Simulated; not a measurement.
# Li3Sb: the cell at several levels of theory

One table from this session's results is given with a row withheld; the runs are named, their logs left out.

The runs shown are made with an electronic-structure code. PAW datasets, plane waves, zero pressure. (Simulation; spin polarisation is off.)

## The system as given

The symmetry is Fm-3m (No. 225, cubic); a = 6.573 Å in the conventional setting, 17.75 Å³ an atom. Li has 4 Li at 2.85 Å and 4 Sb at 2.85 Å; Li has 8 Li at 2.85 Å; Sb has 8 Li at 2.85 Å.

Coordinates:

```
Li Sb
1.0
     0.00000    3.28650    3.28650
     3.28650    0.00000    3.28650
     3.28650    3.28650    0.00000
Li Sb
3 1
Direct
  0.25000 0.25000 0.25000
  0.75000 0.75000 0.75000
  0.50000 0.50000 0.50000
  0.00000 0.00000 0.00000
```

The first run:

Contents of input.yaml:

```yaml
crystal:
  lattice:
    - [0.0, 3.2865, 3.2865]
    - [3.2865, 0.0, 3.2865]
    - [3.2865, 3.2865, 0.0]
  atoms:
    - { symbol: Li, position: [0.25, 0.25, 0.25] }
    - { symbol: Li, position: [0.75, 0.75, 0.75] }
    - { symbol: Li, position: [0.5, 0.5, 0.5] }
    - { symbol: Sb, position: [0.0, 0.0, 0.0] }
kpoints:
  mp_grid: { grid: [6, 6, 6] }
hamiltonian:
  xc: pbe
scf:
  occupations: { method: fermi_dirac, width: 0.02 }
relax:
  f_tol: 0.005
  cell: {}
```

Run with:

```sh
$ dft run input.yaml --threads 2 --pin off --max-ram 2211MiB --backend cpu --events-out ev --progress --plain --runs-dir out
```

Steps of the session up to this table: PBE: cell and atoms; r2SCAN: cell and atoms; Relaxation with PBEsol; Relaxing with LDA; Relaxing with HSE06.

One of the session's tables, all rows but one given; the rest of the session is left out.

It belongs to the step «The cells side by side». 

| level | a (Å) | volume (Å³/atom) |
| --- | --- | --- |
| PBE | 6.550 | 17.564 |
| r2SCAN | 6.543 | 17.506 |
| PBEsol | 6.488 | 17.070 |
| LDA | 6.381 | 16.236 |
| HSE06 | ? | ? |

Q: Estimate the row for HSE06 from the others.

**Answer.** a (Å): 6.517; volume (Å³/atom): 17.300. In the column «a (Å)» it lies between PBEsol (6.488) and r2SCAN (6.543).

From the start to the first minimum the volume moved by -1.0 %. The volume runs from LDA (least) to PBE (most), a spread of 8.2 %, or 2.7 % in length if all axes shared it alike. The meshes differ: PBE 6×6×6, r2SCAN 6×6×6, PBEsol 6×6×6, LDA 6×6×6, HSE06 4×4×4.

Wall times with 4 atoms in the input: PBE relaxation, 2.1 s; PBEsol relaxation, 2.4 s; LDA relaxation, 2.5 s; r2SCAN relaxation, 4.6 s; HSE06 relaxation, 30 s. They ran on 2 threads of Arm Neoverse V2. This isn't a like-for-like benchmark. The hosts were shared, so the times are rough. The program was a development build.
